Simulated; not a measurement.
Response of YN to small distortions

```yaml
crystal:
  lattice:
    - [0.00000, 2.43850, 2.43850]
    - [2.43850, 0.00000, 2.43850]
    - [2.43850, 2.43850, 0.00000]
  atoms:
    - { symbol: Y, position: [0.00000, 0.00000, 0.00000] }
    - { symbol: N, position: [0.50000, 0.50000, 0.50000] }
```

Atom numbers follow the list: Y1, N2.

The cell comes from COD entry 9008768, which wasn't checked; take it as a given geometry.

Computed with DFT, LDA, all-electron PAW with datasets made for the crystal, scalar-relativistic.

Settings: a Γ-centred 9×9×9 k mesh, Fermi–Dirac smearing of 0.03 eV, cutoff 280 eV (chosen by the program for this cell), no spin polarisation.

The unchanged cell is at -5.91 GPa.

Semilocal functionals give too small gaps.

x, y and z are the Cartesian axes of the cell as listed; fractional coordinates follow a strain, and an engineering shear is twice the off-diagonal strain component.

Vzz stands for the principal value of largest size of the field-gradient tensor, whatever its axis.

No spin–orbit coupling: at heavy atoms the gradients can be off by tens of per cent for that reason.

With this change (equal xy, yz and zx engineering shear strains of -3 %), what becomes of the energy and stress and field gradients?

Energy change +15 meV/atom; stress change (xx, yy, zz, yz, xz, xy) 0.01, 0.01, 0.01, 3.56, 3.56, 3.56 GPa, compression positive; Vzz in 10²¹ V/m²: Y1 0 → 1.62 (η = 0.00), N2 0 → -0.21 (η = 0.00).

With this change (equal xy, yz and zx engineering shear strains of -1 %), what becomes of the energy and stress and field gradients?

Energy change +2 meV/atom; stress change (xx, yy, zz, yz, xz, xy) 0.00, 0.00, 0.00, 1.24, 1.24, 1.24 GPa, compression positive; Vzz in 10²¹ V/m²: Y1 0 → 0.54 (η = 0.00), N2 0 → -0.08 (η = 0.00).

With this change (equal xy, yz and zx engineering shear strains of +2 %), what becomes of the energy and stress and field gradients?

Energy change +7 meV/atom; stress change (xx, yy, zz, yz, xz, xy) 0.01, 0.01, 0.01, -2.64, -2.64, -2.64 GPa, compression positive; Vzz in 10²¹ V/m²: Y1 0 → -1.08 (η = 0.00), N2 0 → 0.19 (η = 0.00).

With this change (equal xy, yz and zx engineering shear strains of -2 %), what becomes of the energy and stress and field gradients?

Energy change +7 meV/atom; stress change (xx, yy, zz, yz, xz, xy) 0.00, 0.00, 0.00, 2.43, 2.43, 2.43 GPa, compression positive; Vzz in 10²¹ V/m²: Y1 0 → 1.08 (η = 0.00), N2 0 → -0.15 (η = 0.00).

With equal xy, yz and zx engineering shear strains of +1 %: energy change +2 meV/atom; stress change (xx, yy, zz, yz, xz, xy) 0.00, 0.00, 0.00, -1.29, -1.29, -1.29 GPa, compression positive; Vzz in 10²¹ V/m²: Y1 0 → -0.54 (η = 0.00), N2 0 → 0.09 (η = 0.00).

With equal xy, yz and zx engineering shear strains of +3 %: energy change +16 meV/atom; stress change (xx, yy, zz, yz, xz, xy) 0.01, 0.01, 0.01, -4.02, -4.02, -4.02 GPa, compression positive; Vzz in 10²¹ V/m²: Y1 0 → -1.61 (η = 0.00), N2 0 → 0.30 (η = 0.00).

Cost: 7 timed runs behind this (inputs of 2 atoms) took 4.4 to 11 s of wall time each (median 10 s), on one thread of Arm Neoverse N1 or Intel Xeon 6975P-C (Granite Rapids). Launch command: `dft run input.yaml --threads 1 --pin off --max-ram 3072MiB --backend cpu --events-out ev --progress --plain --runs-dir out`. The hosts were shared, and the program was a development build.
